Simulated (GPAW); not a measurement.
# Cu3Pt (Pm-3m) in GPAW: settings compared, part 2 of 2

GPAW 26.7.0. Earlier steps stand in the parts before.

### Step 4. Phonons, PBE

Contents of run.py:

```python
import json
import numpy as np
from ase import Atoms
from ase.constraints import FixSymmetry
from ase.filters import FrechetCellFilter
from ase.io import read, write
from ase.optimize import BFGS
from phonopy import Phonopy
from phonopy.structure.atoms import PhonopyAtoms
from gpaw import GPAW, PW

atoms = read('POSCAR')

calc = GPAW(mode=PW(600),
            xc='PBE',
            kpts={'size': (5, 5, 5), 'gamma': True},
            occupations={'name': 'fermi-dirac', 'width': 0.05},
            nbands=45,
            convergence={'density': 1e-06, 'eigenstates': 1e-09},
            maxiter=150,
            txt='gpaw.txt')
atoms.calc = calc
atoms.set_constraint(FixSymmetry(atoms))
BFGS(FrechetCellFilter(atoms), trajectory='relax.traj', logfile='-').run(fmax=0.005, steps=40)
atoms.set_constraint()
energy = atoms.get_potential_energy()
forces = atoms.get_forces()
stress = atoms.get_stress()
calc.write('gs.gpw')
write('result.traj', atoms)
print('Cell:', atoms.cell.cellpar().round(4))
print(atoms.get_scaled_positions().round(5))

def force_constants(scale):
    unit = PhonopyAtoms(symbols=atoms.get_chemical_symbols(), cell=atoms.cell[:] * scale**(1 / 3),
                        scaled_positions=atoms.get_scaled_positions())
    ph = Phonopy(unit, supercell_matrix=np.diag([1, 1, 1]), primitive_matrix=np.eye(3), symprec=1e-4)
    ph.generate_displacements(distance=0.02)
    forces = []
    for i, sc in enumerate(ph.supercells_with_displacements):
        a = Atoms(sc.symbols, cell=sc.cell, scaled_positions=sc.scaled_positions, pbc=True)
        c = GPAW(mode=PW(510),
                 xc='PBE',
                 kpts={'size': (5, 5, 5), 'gamma': True},
                 occupations={'name': 'fermi-dirac', 'width': 0.05},
                 nbands=45,
                 convergence={'density': 1e-06, 'eigenstates': 1e-09},
                 maxiter=150,
                 txt=f'disp-{scale:.3f}-{i:02d}.txt')
        a.calc = c
        f = a.get_forces()
        forces.append(f - f.mean(axis=0))
        print(f'displacement {i}: drift', f.mean(axis=0).round(5), flush=True)
    ph.forces = forces
    ph.produce_force_constants()
    ph.symmetrize_force_constants()
    return ph

qpoints = [[0.0, 0.0, 0.0]]
results = {}
for scale in [1.0]:
    ph = force_constants(scale)
    ph.run_qpoints(qpoints)
    nu = ph.qpoints.frequencies * 33.35641  # THz to cm^-1
    results[f'{scale:.3f}'] = nu.tolist()
    for qp, f in zip(qpoints, nu):
        print(scale, np.round(qp, 4), f.round(2))
json.dump(results, open('phonons.json', 'w'))
```

Contents of POSCAR:

```
Cu3Pt
1.0
    3.7100000000      0.0000000000      0.0000000000
    0.0000000000      3.7100000000      0.0000000000
    0.0000000000      0.0000000000      3.7100000000
Pt Cu
1 3
Direct
    0.0000000000      0.0000000000      0.0000000000
    0.5000000000      0.5000000000      0.0000000000
    0.5000000000      0.0000000000      0.5000000000
    0.0000000000      0.5000000000      0.5000000000
```

Potentials or basis: GPAW PAW data sets (gpaw-data 1.2.1), pw.

On the command line:

```sh
OMP_NUM_THREADS=1 python run.py
```

gpaw.txt:

```text
__  _  _
 | _ |_)|_||  |
 |__||  | ||/\| - 26.7.0

Input parameters:
  mode=PW(ecut=600.0),
  convergence={'density': 1e-06, 'eigenstates': 1e-09},
  kpts=MonkhorstPack(size=(5, 5, 5), gamma=True),
  maxiter=150,
  nbands=45,
  occupations=Occupations(name='fermi-dirac', width=0.05),
  xc=XC(name='PBE')

Diagonalizing LCAO Hamiltonian
Converting LCAO to pw mode
   .--------.
  /|        |
 * |        |
 |Cu        |
 | |        |
 | .-Cu-----.
 |/    Cu  /
 Pt-------*

Atoms  # Å, Bohr magnetons
|   | symbol |        x |        y |        z |    initial magnetic moments |
|---|--------|----------|----------|----------|-----------------------------|
| 0 |     Pt | 0.000000 | 0.000000 | 0.000000 | ( 0.0000,  0.0000,  0.0000) |
| 1 |     Cu | 1.855000 | 1.855000 | 0.000000 | ( 0.0000,  0.0000,  0.0000) |
| 2 |     Cu | 1.855000 | 0.000000 | 1.855000 | ( 0.0000,  0.0000,  0.0000) |
| 3 |     Cu | 0.000000 | 1.855000 | 1.855000 | ( 0.0000,  0.0000,  0.0000) |
[... 191 lines left out ...]
SCF iterations
|iter     | |      energy | eigst |  dens |
|---------|-|-------------|-------|-------|
|iter:   1| |  -21.096901 | +0.34 |       |
|iter:   2| |  -19.975645 | -1.93 | -1.01 |
|iter:   3| |  -18.146867 | -1.49 | -1.07 |
|iter:   4| |  -18.027047 | -3.25 | -1.82 |
|iter:   5| |  -17.999417 | -3.26 | -2.09 |
|iter:   6| |  -17.983687 | -3.69 | -2.10 |
|iter:   7| |  -17.983534c| -4.87 | -2.81 |
|iter:   8| |  -17.983510c| -5.13 | -3.04 |
|iter:   9| |  -17.983514c| -6.95 | -4.10 |
|iter:  10| |  -17.983513c| -7.28 | -4.45 |
|iter:  11| |  -17.983513c| -9.39c| -5.27 |
|iter:  12| |  -17.983512c| -9.94c| -5.65 |
|iter:  13| |  -17.983512c|-11.31c| -7.07c|

Converged in 13 steps
Energy contributions relative to reference atoms: (reference = -635439.718291)

Energy contributions:
  Kinetic:         -36.941142
  Coulomb:          27.689312
  Zero:             -0.385561
  External:          0.000000
  Xc:               -8.339821
  Entropy:          -0.012598
  Spinorbit:         0.000000
  ----------------------------
  Free energy:     -17.989812
  Extrapolated:    -17.983512
[... 38 lines left out ...]
Forces  # eV/Ang
|        x |        y |        z |
|----------|----------|----------|
|  0.00000 | -0.00000 |  0.00000 |  # Pt   0
| -0.00000 | -0.00000 | -0.00000 |  # Cu   1
| -0.00000 | -0.00000 |  0.00000 |  # Cu   2
| -0.00000 |  0.00000 |  0.00000 |  # Cu   3

Interpolating wave functions to new cell
   .--------.
  /|        |
 * |        |
 |Cu        |
 | |  Cu    |
 | .--------.
 |/    Cu  /
 Pt-------*

Atoms  # Å, Bohr magnetons
|   | symbol |        x |        y |        z |    initial magnetic moments |
|---|--------|----------|----------|----------|-----------------------------|
| 0 |     Pt | 0.000000 | 0.000000 | 0.000000 | ( 0.0000,  0.0000,  0.0000) |
| 1 |     Cu | 1.857023 | 1.857023 | 0.000000 | ( 0.0000,  0.0000,  0.0000) |
| 2 |     Cu | 1.857023 | 0.000000 | 1.857023 | ( 0.0000,  0.0000,  0.0000) |
| 3 |     Cu | 0.000000 | 1.857023 | 1.857023 | ( 0.0000,  0.0000,  0.0000) |
[... 191 lines left out ...]
SCF iterations
|iter     | |      energy | eigst |  dens |
|---------|-|-------------|-------|-------|
|iter:   1| |  -17.988827 | -3.22 |       |
|iter:   2| |  -17.988355 | -5.96 | -2.64 |
|iter:   3| |  -17.987317c| -4.98 | -2.71 |
|iter:   4| |  -17.987328c| -6.26 | -3.52 |
|iter:   5| |  -17.987345c| -6.33 | -3.72 |
|iter:   6| |  -17.987338c| -6.45 | -3.72 |
|iter:   7| |  -17.987339c| -8.16 | -4.55 |
|iter:   8| |  -17.987339c| -8.55 | -4.91 |
|iter:   9| |  -17.987339c| -9.06c| -5.41 |
|iter:  10| |  -17.987339c| -9.32c| -5.80 |
|iter:  11| |  -17.987339c|-10.08c| -6.88c|

Converged in 11 steps
Energy contributions relative to reference atoms: (reference = -635439.718291)

Energy contributions:
  Kinetic:         -37.560847
  Coulomb:          28.192908
  Zero:             -0.386366
  External:          0.000000
  Xc:               -8.226748
  Entropy:          -0.012572
  Spinorbit:         0.000000
  ----------------------------
  Free energy:     -17.993625
  Extrapolated:    -17.987339
[... 38 lines left out ...]
Forces  # eV/Ang
|        x |        y |        z |
|----------|----------|----------|
| -0.00000 | -0.00000 | -0.00000 |  # Pt   0
|  0.00000 |  0.00000 | -0.00000 |  # Cu   1
| -0.00000 | -0.00000 |  0.00000 |  # Cu   2
| -0.00000 |  0.00000 | -0.00000 |  # Cu   3

Interpolating wave functions to new cell
   .--------.
  /|        |
 * |        |
 | |        |
 |Cu        |
 | .-Cu-----.
 |/   Cu   /
 Pt-------*

Atoms  # Å, Bohr magnetons
|   | symbol |        x |        y |        z |    initial magnetic moments |
|---|--------|----------|----------|----------|-----------------------------|
| 0 |     Pt | 0.000000 | 0.000000 | 0.000000 | ( 0.0000,  0.0000,  0.0000) |
| 1 |     Cu | 1.868366 | 1.868366 | 0.000000 | ( 0.0000,  0.0000,  0.0000) |
| 2 |     Cu | 1.868366 | 0.000000 | 1.868366 | ( 0.0000,  0.0000,  0.0000) |
| 3 |     Cu | 0.000000 | 1.868366 | 1.868366 | ( 0.0000,  0.0000,  0.0000) |
[... 191 lines left out ...]
SCF iterations
|iter     | |      energy | eigst |  dens |
|---------|-|-------------|-------|-------|
|iter:   1| |  -18.040886 | -1.81 |       |
|iter:   2| |  -18.026758 | -4.43 | -1.89 |
|iter:   3| |  -17.997596 | -3.47 | -1.97 |
|iter:   4| |  -17.997966 | -4.80 | -2.78 |
|iter:   5| |  -17.998611c| -4.89 | -2.97 |
|iter:   6| |  -17.998425c| -4.86 | -2.96 |
|iter:   7| |  -17.998429c| -6.62 | -3.81 |
|iter:   8| |  -17.998432c| -7.10 | -4.16 |
|iter:   9| |  -17.998432c| -8.49 | -4.68 |
|iter:  10| |  -17.998433c| -9.03c| -5.08 |
|iter:  11| |  -17.998433c| -9.96c| -6.20c|

Converged in 11 steps
Energy contributions relative to reference atoms: (reference = -635439.718291)

Energy contributions:
  Kinetic:         -40.889295
  Coulomb:          30.897696
  Zero:             -0.390157
  External:          0.000000
  Xc:               -7.610488
  Entropy:          -0.012378
  Spinorbit:         0.000000
  ----------------------------
  Free energy:     -18.004621
  Extrapolated:    -17.998433
[... 31 lines left out ...]
Stress tensor  # eV/Ang^3
|         x |         y |         z |
|-----------|-----------|-----------|
| -0.000559 |  0.000000 |  0.000000 |
|  0.000000 | -0.000559 |  0.000000 |
|  0.000000 |  0.000000 | -0.000559 |

Forces  # eV/Ang
|       x |       y |       z |
|---------|---------|---------|
| 0.00000 | 0.00000 | 0.00000 |  # Pt   0
| 0.00000 | 0.00000 | 0.00000 |  # Cu   1
| 0.00000 | 0.00000 | 0.00000 |  # Cu   2
| 0.00000 | 0.00000 | 0.00000 |  # Cu   3

Interpolating wave functions to new cell

        Cu
            Cu
             Cu
       Pt

Atoms  # Å, Bohr magnetons
|   | symbol |         x |        y |        z |    initial magnetic moments |
|---|--------|-----------|----------|----------|-----------------------------|
| 0 |     Pt |  0.000000 | 0.000000 | 0.000000 | ( 0.0000,  0.0000,  0.0000) |
| 1 |     Cu |  1.868696 | 1.868696 | 0.000000 | ( 0.0000,  0.0000,  0.0000) |
| 2 |     Cu |  1.868696 | 0.000000 | 1.868696 | ( 0.0000,  0.0000,  0.0000) |
| 3 |     Cu | -0.000000 | 1.868696 | 1.868696 | ( 0.0000,  0.0000,  0.0000) |

Unit cell  # Å
| periodic |         x |        y |        z |  lengths |    angles |
|----------|-----------|----------|----------|----------|-----------|
|      yes |  3.737391 | 0.000000 | 0.000000 | 3.737391 | 90.000000 |
|      yes | -0.000000 | 3.737391 | 0.000000 | 3.737391 | 90.000000 |
|      yes |  0.000000 | 0.000000 | 3.737391 | 3.737391 | 90.000000 |

Number of symmetries: 48
Symmetry operations  # r_c * U_cc + t_c -> r_c
|    | kind |            matrix            |
|----|------|------------------------------|
|  0 |  E   |  1, 0, 0,  0, 1, 0,  0, 0, 1 |
|  1 |  σ   |  1, 0, 0,  0, 1, 0,  0, 0,-1 |
|  2 |  σ   |  1, 0, 0,  0, 0, 1,  0, 1, 0 |
|  3 |  C4  |  1, 0, 0,  0, 0, 1,  0,-1, 0 |
|  4 |  C4  |  1, 0, 0,  0, 0,-1,  0, 1, 0 |
|  5 |  σ   |  1, 0, 0,  0, 0,-1,  0,-1, 0 |
|  6 |  σ   |  1, 0, 0,  0,-1, 0,  0, 0, 1 |
|  7 |  C2  |  1, 0, 0,  0,-1, 0,  0, 0,-1 |
|  8 |  σ   |  0, 1, 0,  1, 0, 0,  0, 0, 1 |
|  9 |  C2  |  0, 1, 0,  1, 0, 0,  0, 0,-1 |
| 10 |  C3  |  0, 1, 0,  0, 0, 1,  1, 0, 0 |
| 11 |  S6  |  0, 1, 0,  0, 0, 1, -1, 0, 0 |
| 12 |  S6  |  0, 1, 0,  0, 0,-1,  1, 0, 0 |
| 13 |  C3  |  0, 1, 0,  0, 0,-1, -1, 0, 0 |
[... 165 lines left out ...]
SCF iterations
|iter     | |      energy | eigst |  dens |
|---------|-|-------------|-------|-------|
|iter:   1| |  -17.998510 | -5.18 |       |
|iter:   2| |  -17.998493 | -7.55 | -3.42 |
|iter:   3| |  -17.998445c| -6.55 | -3.50 |
|iter:   4| |  -17.998444c| -7.94 | -4.30 |
|iter:   5| |  -17.998445c| -7.83 | -4.51 |
|iter:   6| |  -17.998444c| -8.17 | -4.54 |
|iter:   7| |  -17.998444c| -9.77c| -5.33 |
|iter:   8| |  -17.998444c| -9.25c| -5.69 |
|iter:   9| |  -17.998444c| -9.82c| -6.19c|

Converged in 9 steps
Energy contributions relative to reference atoms: (reference = -635439.718291)

Energy contributions:
  Kinetic:         -40.980374
  Coulomb:          30.971600
  Zero:             -0.390343
  External:          0.000000
  Xc:               -7.593141
  Entropy:          -0.012371
  Spinorbit:         0.000000
  ----------------------------
  Free energy:     -18.004629
  Extrapolated:    -17.998444
[... 38 lines left out ...]
Forces  # eV/Ang
|        x |        y |        z |
|----------|----------|----------|
|  0.00000 |  0.00000 |  0.00000 |  # Pt   0
| -0.00000 | -0.00000 |  0.00000 |  # Cu   1
| -0.00000 |  0.00000 |  0.00000 |  # Cu   2
|  0.00000 | -0.00000 | -0.00000 |  # Cu   3

# Writing to gs.gpw (mode='')
```

It used 310 s of CPU time on 1 thread of Intel(R) Xeon(R) Processor @ 2.50GHz (Skylake/Cascade Lake), with other jobs on the host, which was overloaded at the time.

Results:

```
Free energy                            : -18.0046 eV
Relaxed volume                         : 13.05 Å³/atom
Relaxed cell                           : a = 3.737 Å, b = 3.737 Å, c = 3.737 Å, α = 90.00°, β = 90.00°, γ = 90.00°
Space group after relaxing (to 0.05 Å) : Pm-3m (No. 221)
Pressure after relaxing                : 0.0 GPa
Band gap on the k mesh                 : none (metal or under the smearing width)
Highest phonon frequency at Γ          : 221 cm⁻¹
```

Final structure:
```
CELL_PARAMETERS angstrom
3.73739 0.00000 0.00000
0.00000 3.73739 0.00000
0.00000 0.00000 3.73739
ATOMIC_POSITIONS crystal
Pt 0.00000 0.00000 0.00000
Cu 0.50000 0.50000 0.00000
Cu 0.50000 0.00000 0.50000
Cu 0.00000 0.50000 0.50000
```

Phonon frequencies in cm⁻¹ (negative: imaginary):
```
              q point                                frequencies
(0.000, 0.000, 0.000)  0 0 0 132 132 132 171 171 171 221 221 221
```

Caveat: with these Cu and Au data sets, volumes or pressures lay over 1.5 % or 2 GPa off other programs in two to four cells of ten; the cutoff is short for stress and forces, so pressures can be off by a GPa or more. Spin-orbit coupling is left out, which matters for the levels of Pt.

### Step 5. The reference run

An earlier run on the cell as given: functional PBEsol; potentials or basis PAW data sets generated in the run's folder for this functional; cutoff 600 eV; basis pw; k mesh 7 × 7 × 7; occupations fermi-dirac, width 0.05 eV; no spin polarisation.

* Pressure: -4.6 GPa
* Band gap on the k mesh: none (metal or under the smearing width)

### Step 6. Overview

```csv
task,level,potentials or basis,cell,k mesh,cutoff (eV),band path,band points,convergence,supercell,supercell k mesh,gap on the mesh (eV),pressure (GPa)
band structure,PBEsol,"PAW data sets generated in the run's folder for this functional, pw",as given,7 × 7 × 7,600,"GXMGRX,MR",80,-,-,-,-,-4.6
band structure,LDA,"the program's PAW data sets (release 1.2.1) made for this functional, pw",as given,7 × 7 × 7,600,"GXMGRX,MR",80,-,-,-,-,-11.2
phonons,PBE,"GPAW PAW data sets (gpaw-data 1.2.1), pw",relaxed,5 × 5 × 5,510,-,-,density=1e-06 eigenstates=1e-09,1 × 1 × 1,5 × 5 × 5,none,0.0
single point,PBEsol,"PAW data sets generated in the run's folder for this functional, pw",as given,7 × 7 × 7,600,-,-,-,-,-,none,-4.6
```

Alike in all rows: no spin polarisation; smearing fermi-dirac 0.05 eV.

Caveats: with these Cu and Au data sets, volumes or pressures lay over 1.5 % or 2 GPa off other programs in two to four cells of ten; spin-orbit coupling is left out, which moves the levels of the heavy elements (some runs); the cutoff is short for stress and forces, so pressures can be off by a GPa or more (some runs).

Total energies depend on the potentials used, so only differences within one code and one set of settings carry meaning.
